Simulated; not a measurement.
A plane-wave DFT run (scalar-relativistic PAW potentials unless the input names others): input and command.

```yaml
crystal:
  lattice:
    - [2.5987348773, 0.0, 0.0]
    - [-1.2993674387, 2.2505704215, 0.0]
    - [0.0, 0.0, 2.5551807]
  atoms:
    - { symbol: Mo, position: [0.0, 0.0, 0.5] }
basis:
  ecutwfc: 420
kpoints:
  mp_grid: { grid: [18, 18, 18] }
hamiltonian:
  xc: lda
scf:
  occupations: { method: fixed }
  max_iter: 60
output:
  forces: true
  eigenvalues: true
  stress: true
```

```bash
dft run input.yaml --threads 1 --pin off --max-ram 2560MiB --backend cpu --events-out ev --progress --plain --runs-dir out
```

Abridged log:
```
Basis set: ecut = 420 eV, 315 PW (Γ)
Bands: 11, of which v1, the nominal top of the filled ones, is band 7 counted from 1 (6 counted from 0)
Symmetry: 24 space group operations
k-points: 370 of 5832
SCF iter   1: F=—  HF=-4841.694339 eV  |F-HF|=—  |Δ(HF+E_count)|=         —  Δρ=1.72e-2  dr2=3.07e-2  ethr=1.77e-3  ⟨swp⟩=4.0  Hψ=21854  notcnv=0  defer=627
SCF iter   2: F=—  HF=-4841.680006 eV  |F-HF|=—  |Δ(HF+E_count)|=   1.43e-2  Δρ=5.25e-3  dr2=1.81e-3  ethr=2.20e-4  ⟨swp⟩=2.9  Hψ=9260  notcnv=0  defer=742
SCF iter   3: F=—  HF=-4841.679284 eV  |F-HF|=—  |Δ(HF+E_count)|=   7.22e-4  Δρ=1.11e-3  dr2=5.37e-5  ethr=1.30e-5  ⟨swp⟩=2.3  Hψ=6754  notcnv=0  defer=730
SCF iter   4: F=—  HF=-4841.679280 eV  |F-HF|=—  |Δ(HF+E_count)|=   3.87e-6  Δρ=2.50e-4  dr2=5.18e-6  ethr=3.84e-7  ⟨swp⟩=2.7  Hψ=6061  notcnv=0  defer=299
SCF iter   5: F=-4841.679279 eV  HF=-4841.679279 eV  |F-HF|=3.51e-9  |Δ(HF+E_count)|=   1.38e-6  Δρ=2.82e-5  dr2=3.62e-8  ethr=3.70e-8  ⟨swp⟩=2.7  Hψ=6707  notcnv=0  defer=210
SCF iter   6: F=-4841.679279 eV  HF=-4841.679279 eV  |F-HF|=9.35e-10  |Δ(HF+E_count)|=   3.80e-9  Δρ=3.38e-6  dr2=1.13e-9  ethr=1.00e-12  ⟨swp⟩=4.4  Hψ=32129  notcnv=0
SCF 1 converged in 6 iterations: F = -4841.679279 eV  dr2 = 1.13e-9
SCF converged after 6 iterations
Free energy (F): -4841.679279 eV
Harris-Foulkes:  -4841.679279 eV  (|F-HF|=9.35e-10)
Internal energy: -4841.679279 eV  (E = F + TS)
E sigma→0 (E₀):  -4841.679279 eV
Fermi energy:    22.952065 eV
--- Forces (eV/Å), atoms counted from 1 ---
  atom   1  Mo     0.00000000     0.00000000     0.00000000
--- Stress (GPa, compression-positive) ---
       35.031179       0.000000       0.000000
        0.000000      35.031179       0.000000
        0.000000       0.000000      -5.597850
  P = ⅓ Tr σ = 21.4882 GPa (214.882 kbar)
```

Task: What should be changed?

Result: The fault is fixed occupations on a metal: they fill the same number of bands at every k-point, while the true filling differs from point to point (scf.occupations: {"method": "gaussian", "width": 0.15} → {"method": "fixed"}, the first being the value of the sound run). Setting it back cures it. The log, from which this was withheld above, says: «WARN: a fill by count may have filled part of one level: at k-index 3 the highest filled band, 20.840473 eV, and the lowest empty band, 20.840473 eV, stand 3.553e-15 eV apart, within the solve's uncertainty, 3.162e-4 eV. If they are one level, whatever splits it, however little, can move the result. A smearing (`scf.occupations.method` with a `width`) well over the split that the run's distortions make …» The run converged all the same, with an energy at zero smearing 161 meV/atom above the reference's, pressure 21.49 GPa, largest force 0.000 eV/Å, no gap on the mesh, so convergence alone doesn't show that an input is right. A reference run from the same start on usual settings converged with pressure 19.33 GPa, largest force 0.000 eV/Å, no gap on the mesh.

It took 11 s on 1 thread of Intel(R) Xeon(R) Processor @ 2.50GHz (Skylake/Cascade Lake), on a shared host, peak memory 0.35 GiB.